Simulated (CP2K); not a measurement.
## GaN under changes of volume

One of the cells (11.444 Å³/atom); the others are scaled copies at fixed shape and fractional positions:

```
Ga N
1.0
     3.18693    0.00000    0.00000
     1.59347    2.75996    0.00000
     1.59347    0.91999    2.60212
Ga N
1 1
Cartesian
  0.0000 0.0000 0.0000
  1.5935 0.9200 0.6505
```

The cell is a database's computed one.

```yaml
Program: CP2K 2026.2
Functional: PBEsol
Potentials_or_basis: POTENTIAL_UZH Ga GTH-PBE-q13, N GTH-PBE-q5; TZVP-MOLOPT-PBE-GTH basis
Density_cutoff: 6123 eV
k_mesh: 10 × 10 × 10
Occupations: fermi-dirac, width 0.05 eV
Spin: no spin polarisation
```

| volume (Å³/atom) | energy over the lowest point (meV/atom) | pressure (GPa) | gap on the mesh (eV) |
| --- | --- | --- | --- |
| 10.757 | ? | ? | ? |
| 10.986 | 16.69 | 10.3 | 1.84 |
| 11.215 | 5.29 | 5.8 | 1.71 |
| 11.444 | 0.00 | 1.7 | 1.59 |
| 11.673 | 0.21 | -1.9 | 1.46 |
| 11.902 | 5.35 | -5.2 | 1.34 |
| 12.131 | 14.91 | -8.1 | 1.22 |

What does the run at 10.757 Å³/atom give?

Energy over the lowest point 38.35 meV/atom; pressure 15.4 GPa; gap on the mesh 1.98 eV.

Worked out: A Birch-Murnaghan fit of order 3 (a polynomial in V^(-2/3)) to the other rows has its minimum at 11.55 Å³/atom with B0 = V·E''(V) = 184 GPa and B' = 4.4. It gives 34.92 meV/atom at 10.757 Å³/atom, against the run's 38.35, and -dE/dV = 15.3 GPa, against 15.4. A straight line through the other rows of the gap, of slope -6.25 eV per unit of ln V (its deformation potential), extrapolates to 1.97 eV, against the run's 1.98.

Energies are extrapolated to zero smearing.

Caveats: the potentials were made for another functional, which shifts forces and pressure; the basis of atomic orbitals isn't converged, which shifts pressures, moduli and gaps; the run breaks the cell's symmetry a little (some runs).

Spin-orbit coupling on Ga is left out.

Cost: 7 timed runs behind this (PBEsol single point; inputs of 2 atoms) needed 2.1 to 3.2 min of wall time each (median 2.4 min), on one thread of Intel Xeon Platinum 8259CL (Skylake/Cascade Lake). Launch command: `OMP_NUM_THREADS=1 cp2k.psmp -i gan_eos.inp -o gan_eos.out`. The hosts were shared with other jobs.
